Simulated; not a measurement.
An input for LiTaGeO5

```yaml
crystal:
  lattice:
    - [3.7916572103, -4.0387563753, 0.0]
    - [3.7916572103, 4.0387563753, 0.0]
    - [-3.6825936622, 0.0, 6.5094655822]
  atoms:
    - { symbol: Li, position: [0.69296786, 0.30703214, 0.75], spin: 2.0 }
    - { symbol: Li, position: [0.30703214, 0.69296786, 0.25] }
    - { symbol: Ta, position: [0.0, 0.0, 0.5] }
    - { symbol: Ta, position: [0.0, 0.0, 0.0] }
    - { symbol: Ge, position: [0.63827525, 0.36172475, 0.25] }
    - { symbol: Ge, position: [0.36172475, 0.63827525, 0.75] }
    - { symbol: O, position: [0.75973989, 0.23683631, 0.05701527] }
    - { symbol: O, position: [0.24026011, 0.76316369, 0.94298473] }
    - { symbol: O, position: [0.23683631, 0.75973989, 0.55701527] }
    - { symbol: O, position: [0.30634844, 0.29615119, 0.65057546] }
    - { symbol: O, position: [0.93277999, 0.06722001, 0.75] }
    - { symbol: O, position: [0.06722001, 0.93277999, 0.25] }
    - { symbol: O, position: [0.70384881, 0.69365156, 0.84942454] }
    - { symbol: O, position: [0.29615119, 0.30634844, 0.15057546] }
    - { symbol: O, position: [0.69365156, 0.70384881, 0.34942454] }
    - { symbol: O, position: [0.76316369, 0.24026011, 0.44298473] }
kpoints:
  mp_grid: { grid: [4, 4, 3] }
scf:
  occupations: { method: fermi_dirac, width: 0.02 }
  max_iter: 60
hamiltonian:
  xc: pbe
  pseudopotentials: { kind: paw }
output:
  forces: true
  stress: true
  populations: true
  efg:
    quadrupole_moments_barn: { Li: -0.0401, Ta: 3.17, Ge: -0.196, O: -0.02558 }
    contact_densities: true
```

```sh
dft run input.yaml --threads 1 --pin off --max-ram 2560MiB --backend cpu --events-out ev --progress --plain --runs-dir out
```

(1) Does this calculation finish, and if not, why?

Answers

(1) The program refused the input. The input holds a moment without spin polarisation. The program says:

```
Error: inconsistent input (magnetization.spin_polarized): false but per-atom `spin:`, `per_species`, `initial_magnetization`, `magnetic_field`, or `spin_locking` is set
```

Against a sound input the change was `crystal.atoms[0].spin`: not typed → 2.0; `scf.max_iter`: not typed → 60.

With the sound settings the run converges and gives V_zz (10²¹ V/m²) Li -0.15 (η 0.66), Ta -14.31 (η 0.35), Ge -2.60 (η 0.63), O7 9.21 (η 0.05), O10 9.05 (η 0.24), O11 -1.72 (η 0.07); a site carries the number of its first atom in the input. At this cell the PBE pressure is 6 GPa, so with PBE the cell would grow if it were relaxed. The entry's cell may itself be off. The largest force is 0.3 eV/Å, so the atoms aren't at the calculated equilibrium and relaxing them would move these values. Without spin–orbit coupling the gradients at and beside Ta can be off by some per cent, at some sites by more. With these PAW files V_zz is typically within 2 to 3 % of all-electron values, but misses above 10 % occur on Li, Ta.
